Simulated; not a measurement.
Crystal: SrNbO3.

```
Nb Sr O
1.0
     4.06969    0.00000    0.00000
     0.00000    4.06969    0.00000
     0.00000    0.00000    4.06969
Nb Sr O
1 1 3
Direct
  0.00000 0.00000 0.00000
  0.50000 0.50000 0.50000
  0.50000 0.00000 0.00000
  0.00000 0.00000 0.50000
  0.00000 0.50000 0.00000
```

The cell comes from a database or a generator and needn't be the stable form of this composition.

Program: an electronic-structure code. Alike in all runs: task band structure; potentials or basis all-electron LAPW, scalar-relativistic; no spin polarisation; cell as given; k mesh 7 × 7 × 7; smearing fermi-dirac 0.05 eV; basis error allowed 0.002 eV/atom.

Problem. Order these runs on this cell by their pressure, lowest first.
A. level r2SCAN; cutoff (eV) 350
B. level LDA; cutoff (eV) 349
C. level PBEsol; cutoff (eV) 349

Solution. B (-11.2 GPa), C (-6.8 GPa), A (-4.5 GPa).

Caveats: an odd number of electrons without spin polarisation forces a metal; a magnetic or distorted state may lie lower.

Wall times with 5 atoms in the input: LDA band structure, 16 s; PBEsol band structure, 17 s; r2SCAN band structure, 18 s. They ran on 4 threads of Arm Neoverse V1. This isn't a like-for-like benchmark. The hosts were shared, and the program was a development build.
